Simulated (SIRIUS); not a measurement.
# AlAs (P1) in SIRIUS: convergence with density cutoff

Aim: find how far density cutoff must go before the results for AlAs settle, at PBEsol. This setting moves, with any that are tied to it; all else stays.

Program: SIRIUS 7.10.0. These are calculated values, not measurements. Logs are shortened: lines on timing, memory, paths and dates and some standing lists are left out, and cuts for length are marked. The log counts tension as positive stress, the text compression.

## 1. The cell of the first run

The typed cell holds 2 atoms: a = 4.003 Å, b = 4.003 Å, c = 4.003 Å, α = 60.00°, β = 60.00°, γ = 60.00°.

The cell isn't the ideal one: atoms moved at random, drawn with an rms of 0.1 Å.

## 2. With density cutoff 2666.7 eV

Input file sirius.json:

```json
{
  "control": {
    "processing_unit": "cpu",
    "verbosity": 2,
    "num_bands_to_print": 10,
    "print_forces": true,
    "print_stress": true
  },
  "parameters": {
    "electronic_structure_method": "pseudopotential",
    "xc_functionals": ["XC_GGA_X_PBE_SOL", "XC_GGA_C_PBE_SOL"],
    "gk_cutoff": 6.4,
    "pw_cutoff": 14.0,
    "ngridk": [6, 6, 6],
    "shiftk": [0, 0, 0],
    "smearing": "cold",
    "smearing_width": 0.0018374661,
    "num_bands": 10,
    "num_mag_dims": 0,
    "num_dft_iter": 100,
    "energy_tol": 1e-08,
    "density_tol": 1e-06
  },
  "iterative_solver": {
    "type": "davidson",
    "min_tolerance": 1e-10
  },
  "mixer": {
    "type": "anderson",
    "beta": 0.7,
    "max_history": 8
  },
  "settings": {
    "tol_ne": 1e-10
  },
  "unit_cell": {
    "lattice_vectors": [
      [0.0, 5.348680823141, 5.348680823141],
      [5.348680823141, 0.0, 5.348680823141],
      [5.348680823141, 5.348680823141, 0.0]
    ],
    "atom_coordinate_units": "lattice",
    "atom_types": ["As", "Al"],
    "atom_files": {
      "Al": "Al.json",
      "As": "As.json"
    },
    "atoms": {
      "As": [
        [0.737506, 0.755915, 0.760192]
      ],
      "Al": [
        [-0.021117, -0.003774, 0.03529]
      ]
    }
  }
}
```

Potentials or basis: GBRV 1.5 PBEsol (ultrasoft).

Started as:

```console
$ upf_to_json al_pbesol_v1.uspp.F.UPF
$ upf_to_json as_pbesol_v1.uspp.F.UPF
$ OMP_NUM_THREADS=1 sirius.scf --input=sirius.json --output=out.json --task=0
```

Run time: 64 s. Hardware: 1 thread of Arm Neoverse V1, shared host; peak memory 0.37 GiB.

Results:

```yaml
Free_energy: -635.4819 eV
Pressure: 1.0 GPa
Largest_force: 0.881 eV/Å
Band_gap_on_the_k_mesh: 1.15 eV
```

## 3. With density cutoff 3483.1 eV

sirius.json, as its differences from that of step 2:

```diff
@@ -12,3 +12,3 @@
     "gk_cutoff": 6.4,
-    "pw_cutoff": 14.0,
+    "pw_cutoff": 16.0,
     "ngridk": [6, 6, 6],
```

Potentials or basis: GBRV 1.5 PBEsol (ultrasoft).

Started as:

```console
$ upf_to_json al_pbesol_v1.uspp.F.UPF
$ upf_to_json as_pbesol_v1.uspp.F.UPF
$ OMP_NUM_THREADS=1 sirius.scf --input=sirius.json --output=out.json --task=0
```

It took 72 s on 1 thread of Arm Neoverse V1, shared host; peak memory 0.41 GiB.

Results:

```
Free energy            : -635.4817 eV
Pressure               : 1.0 GPa
Largest force          : 0.881 eV/Å
Band gap on the k mesh : 1.15 eV
```

## 4. With density cutoff 4408.2 eV

sirius.json, as its differences from that of step 3:

```diff
@@ -12,3 +12,3 @@
     "gk_cutoff": 6.4,
-    "pw_cutoff": 16.0,
+    "pw_cutoff": 18.0,
     "ngridk": [6, 6, 6],
```

Started as:

```console
$ upf_to_json al_pbesol_v1.uspp.F.UPF
$ upf_to_json as_pbesol_v1.uspp.F.UPF
$ OMP_NUM_THREADS=1 sirius.scf --input=sirius.json --output=out.json --task=0
```

Wall time 70 s (1 thread of Arm Neoverse V1, shared host); peak memory 0.45 GiB.

Results (log left out):

- Free energy: -635.4816 eV
- Pressure: 1.0 GPa
- Largest force: 0.881 eV/Å
- Band gap on the k mesh: 1.15 eV

## 5. With density cutoff 5442.3 eV

sirius.json, as its differences from that of step 4:

```diff
@@ -12,3 +12,3 @@
     "gk_cutoff": 6.4,
-    "pw_cutoff": 18.0,
+    "pw_cutoff": 20.0,
     "ngridk": [6, 6, 6],
```

Started as:

```console
$ upf_to_json al_pbesol_v1.uspp.F.UPF
$ upf_to_json as_pbesol_v1.uspp.F.UPF
$ OMP_NUM_THREADS=1 sirius.scf --input=sirius.json --output=out.json --task=0
```

Wall time 69 s (1 thread of Arm Neoverse V1, shared host); peak memory 0.5 GiB.

It converged, with:

```yaml
Free_energy: -635.4816 eV
Pressure: 0.9 GPa
Largest_force: 0.882 eV/Å
Band_gap_on_the_k_mesh: 1.15 eV
```

## 6. With density cutoff 7197.4 eV

sirius.json, as its differences from that of step 5:

```diff
@@ -12,3 +12,3 @@
     "gk_cutoff": 6.4,
-    "pw_cutoff": 20.0,
+    "pw_cutoff": 23.0,
     "ngridk": [6, 6, 6],
```

Potentials or basis: GBRV 1.5 PBEsol (ultrasoft).

Started as:

```console
$ upf_to_json al_pbesol_v1.uspp.F.UPF
$ upf_to_json as_pbesol_v1.uspp.F.UPF
$ OMP_NUM_THREADS=1 sirius.scf --input=sirius.json --output=out.json --task=0
```

It took 78 s on 1 thread of Arm Neoverse V1, shared host; peak memory 0.59 GiB.

Results (log left out):

```
Free energy            : -635.4816 eV
Pressure               : 1.0 GPa
Largest force          : 0.881 eV/Å
Band gap on the k mesh : 1.15 eV
```

## 7. With density cutoff 9197.4 eV

sirius.json, as its differences from that of step 6:

```diff
@@ -12,3 +12,3 @@
     "gk_cutoff": 6.4,
-    "pw_cutoff": 23.0,
+    "pw_cutoff": 26.0,
     "ngridk": [6, 6, 6],
@@ -37,6 +37,7 @@
     "lattice_vectors": [
-      [0.0, 5.348680823141, 5.348680823141],
-      [5.348680823141, 0.0, 5.348680823141],
-      [5.348680823141, 5.348680823141, 0.0]
+      [0.0, 0.707106781187, 0.707106781187],
+      [0.707106781187, 0.0, 0.707106781187],
+      [0.707106781187, 0.707106781187, 0.0]
     ],
+    "lattice_vectors_scale": 7.5641769609,
     "atom_coordinate_units": "lattice",
```

Started as:

```console
$ upf_to_json al_pbesol_v1.uspp.F.UPF
$ upf_to_json as_pbesol_v1.uspp.F.UPF
$ OMP_NUM_THREADS=1 sirius.scf --input=sirius.json --output=out.json --task=0
```

Wall time 78 s (1 thread of Arm Neoverse V1, shared host); peak memory 0.74 GiB.

The run converged. Its results:

| Item | Value |
| --- | --- |
| Free energy | -635.4816 eV |
| Pressure | 1.0 GPa |
| Largest force | 0.881 eV/Å |
| Band gap on the k mesh | 1.15 eV |

## 8. With density cutoff 12245.1 eV

sirius.json, as its differences from that of step 7:

```diff
@@ -12,3 +12,3 @@
     "gk_cutoff": 6.4,
-    "pw_cutoff": 26.0,
+    "pw_cutoff": 30.0,
     "ngridk": [6, 6, 6],
```

Potentials or basis: GBRV 1.5 PBEsol (ultrasoft).

Started as:

```console
$ upf_to_json al_pbesol_v1.uspp.F.UPF
$ upf_to_json as_pbesol_v1.uspp.F.UPF
$ OMP_NUM_THREADS=1 sirius.scf --input=sirius.json --output=out.json --task=0
```

Standard output:

```text
[info] SIRIUS version : 7.10.0
[info] number of MPI ranks           : 1
[info] MPI grid                      : 1 1
[info] maximum number of OMP threads : 1
[fft] FFT context for density and potential
[fft] =====================================
[fft]   comm size                             : 1
[fft]   plane wave cutoff                     : 30
[fft]   grid size                             : 75 75 75   total : 421875
[fft]   grid limits                           : -37 37   -37 37   -37 37
[fft]   number of G-vectors within the cutoff : 69780
[fft]   local number of G-vectors             : 69780
[fft]   number of G-shells                    : 3423
[fft] FFT context for coarse grid
[fft] =====================================
[fft]   comm size                             : 1
[fft]   plane wave cutoff                     : 12.8
[fft]   grid size                             : 36 36 36   total : 46656
[fft]   grid limits                           : -17 18   -17 18   -17 18
[fft]   number of G-vectors within the cutoff : 5425
[fft]   local number of G-vectors             : 5425
[fft]   number of G-shells                    : 326
[unit cell] lattice vectors
[unit cell]   a1 :       0.0000000000      5.3486808232      5.3486808232
[unit cell]   a2 :       5.3486808232      0.0000000000      5.3486808232
[unit cell]   a3 :       5.3486808232      5.3486808232      0.0000000000
[unit cell] reciprocal lattice vectors
[unit cell]   b1 :      -0.5873584081      0.5873584081      0.5873584081
[unit cell]   b2 :       0.5873584081     -0.5873584081      0.5873584081
[unit cell]   b3 :       0.5873584081      0.5873584081     -0.5873584081
[unit cell] unit cell volume :       306.03425702 [a.u.^3]
[unit cell] 1/sqrt(omega)    :         0.05716300
[unit cell] MT volume        :         0.00000000 ( 0.00%)
[unit cell] IT volume        :       306.03425702 (100.00%)
[unit cell] number of atom types : 2
[unit cell] type id : 0 symbol : As mt_radius : 203.782122 num_atoms : 1
[unit cell] type id : 1 symbol : Al mt_radius : 200.681076 num_atoms : 1
[unit cell] total number of atoms : 2
[unit cell] number of symmetry classes : 2
[unit cell] number of PAW atoms : 0
[unit cell] atom id  type id  class id             position                      vector_field
[unit cell] ------------------------------------------------------------------------------------------
[unit cell]      0        0        0      0.73751   0.75592   0.76019      0.00000   0.00000   0.00000
[unit cell]      1        1        1     -0.02112  -0.00377   0.03529      0.00000   0.00000   0.00000
[unit cell] atom id         position (Cartesian, a.u.)
[unit cell] ---------------------------------------------
[unit cell]      0       8.109172    8.010709    7.987832
[unit cell]      1       0.168569    0.075807   -0.133134
[unit cell] class id : 0 atom id : 0
[unit cell] class id : 1 atom id : 1
[unit cell] minimum bond length:     4.477099
[unit cell] total number of pseudo wave-functions: 8
[... 419 lines left out ...]
[find] xc contribution                :     -17.77906929
[find] ewald contribution             :      -8.40790986
[find] PAW contribution               :       0.00000000
[find] smearing (-TS)                 :       0.00000000
[find] SCF correction                 :       0.00000009
[find] Total energy                   :     -23.35351954 (Ha),     -46.70703909 (Ry)
[find] Free energy (E-TS)             :     -23.35351954 (Ha),     -46.70703909 (Ry)
[find] band gap (eV)                  :       1.15140722
[find] Efermi                         :       0.20161538
[find] iteration : 20, RMS : 2.487755151578e-07, energy difference : -4.122924224248e-11
[find] Hartree energy of density residual : 8.872826203199e-12
[find] bands are converged : false
[find] iterative solver converged : true
[find] converged after 21 SCF iterations!
[find] Charges and magnetic moments
[find] --------------------------------------------------------------------------------
[find] total charge          : 8.000000
[find] Energy
[find] --------------------------------------------------------------------------------
[find] valence_eval_sum               :       0.02637494
[find] <rho|V^{XC}>                   :      -3.61884558
[find] <rho|E^{XC}>                   :     -17.77906929
[find] <mag|B^{XC}>                   :       0.00000000
[find] <rho|V^{H}>                    :       1.62352199
[find] one-electron contribution      :       2.02169852 (Ha),       4.04339704 (Ry)
[find] hartree contribution           :       0.81176100
[find] xc contribution                :     -17.77906929
[find] ewald contribution             :      -8.40790986
[find] PAW contribution               :       0.00000000
[find] smearing (-TS)                 :       0.00000000
[find] SCF correction                 :       0.00000009
[find] Total energy                   :     -23.35351954 (Ha),     -46.70703909 (Ry)
[find] Free energy (E-TS)             :     -23.35351954 (Ha),     -46.70703909 (Ry)
[find] band gap (eV)                  :       1.15140722
[find] Efermi                         :       0.20161538
[ground_state] === stress tensor components [kbar] ===
[ground_state] === stress_kin ===
[ground_state] -1971.557633   10.869285   -9.710533
[ground_state]    10.869285-1971.584166   -9.034972
[ground_state]    -9.710533   -9.034972-1971.634445
[ground_state] === stress_har ===
[ground_state]  -260.176014  -13.293741   11.980382
[ground_state]   -13.293741 -260.142333   11.219551
[ground_state]    11.980382   11.219551 -260.078924
[ground_state] === stress_ewald ===
[ground_state]  2693.581247 -125.958687  113.734785
[ground_state]  -125.958687 2694.177544  106.667528
[ground_state]   113.734785  106.667528 2695.297608
[ground_state] === stress_vloc ===
[ground_state] -3976.577435  109.211417  -98.375344
[ground_state]   109.211417-3977.037856  -92.096343
[ground_state]   -98.375344  -92.096343-3977.904243
[ground_state] === stress_xc ===
[ground_state] -13509.730068   -0.475193    0.430052
[ground_state]    -0.475193-13509.727049    0.404022
[ground_state]     0.430052    0.404022-13509.721386
[ground_state] === stress_core ===
[ground_state] 14627.294139    2.830531   -2.568614
[ground_state]     2.83053114627.274588   -2.417957
[ground_state]    -2.568614   -2.41795714627.237941
[ground_state] === stress_nonloc ===
[ground_state]  3220.901320    2.659011   -2.477625
[ground_state]     2.659013 3220.874110   -2.377149
[ground_state]    -2.477632   -2.377154 3220.827383
[ground_state] === stress_us ===
[ground_state]  -833.503912   -2.337904    2.133817
[ground_state]    -2.337906 -833.486608    2.017721
[ground_state]     2.133823    2.017725 -833.455989
[ground_state] === stress_us_nl ===
[ground_state]  2387.397407    0.321107   -0.343809
[ground_state]     0.321107 2387.387502   -0.359429
[ground_state]    -0.343809   -0.359429 2387.371393
[ground_state] === stress_total ===
[ground_state]    -9.768357  -16.495282   15.146918
[ground_state]   -16.495283   -9.651769   14.382400
[ground_state]    15.146918   14.382400   -9.432055
[ground_state] ==== total Forces in Ha/bohr =====
[ground_state] atom:    0, force:       0.0092949      0.0097574     -0.0105776
[ground_state] atom:    1, force:      -0.0092961     -0.0097612      0.0105833
[ground_state] ==== ultrasoft contribution from Qij =====
[ground_state] atom:    0, force:       0.0030244      0.0031593     -0.0034032
[ground_state] atom:    1, force:       0.0002785      0.0002911     -0.0003137
[ground_state] ==== non-local contribution from Beta-projector =====
[ground_state] atom:    0, force:      -0.0164038     -0.0171501      0.0184791
[ground_state] atom:    1, force:      -0.0105203     -0.0110235      0.0119159
[ground_state] ==== contribution from local potential =====
[ground_state] atom:    0, force:       0.0041909      0.0043655     -0.0046759
[ground_state] atom:    1, force:       0.0197235      0.0206578     -0.0223185
[ground_state] ==== contribution from core density =====
[ground_state] atom:    0, force:      -0.0015431     -0.0016135      0.0017386
[ground_state] atom:    1, force:       0.0012489      0.0013094     -0.0014167
[ground_state] ==== Ewald forces from ions =====
[ground_state] atom:    0, force:       0.0200265      0.0209961     -0.0227163
[ground_state] atom:    1, force:      -0.0200265     -0.0209961      0.0227163
[~DFT_ground_state] local op. applied: 57504
[~DFT_ground_state] evp. work count: 25447.7
[~DFT_ground_state] number of iterative solver steps: 7199
```

Run time: 81 s. Hardware: 1 thread of Arm Neoverse V1, shared host; peak memory 0.88 GiB.

What came out:

* Free energy: -635.4816 eV
* Pressure: 1.0 GPa
* Largest force: 0.881 eV/Å
* Band gap on the k mesh: 1.15 eV

## 9. Summary

| density cutoff | energy less the tightest run (meV/atom) | pressure (GPa) | SCF cycles | CPU time (s) | peak memory (GiB) |
| --- | --- | --- | --- | --- | --- |
| 2666.7 eV | -0.14 | 1.00 | 20 | 64 | 0.37 |
| 3483.1 eV | -0.01 | 0.96 | 22 | 72 | 0.41 |
| 4408.2 eV | 0.02 | 0.96 | 21 | 70 | 0.45 |
| 5442.3 eV | 0.02 | 0.95 | 21 | 69 | 0.5 |
| 7197.4 eV | 0.00 | 0.96 | 22 | 78 | 0.59 |
| 9197.4 eV | 0.00 | 0.96 | 21 | 78 | 0.74 |
| 12245.1 eV | 0.00 | 0.96 | 21 | 80 | 0.88 |

Against the tightest run, the energy stays within 1 meV/atom from 2666.7 eV on; the pressure stays within 0.1 GPa from 2666.7 eV on. The tightest run that finished is the yardstick and may itself not be fully converged.
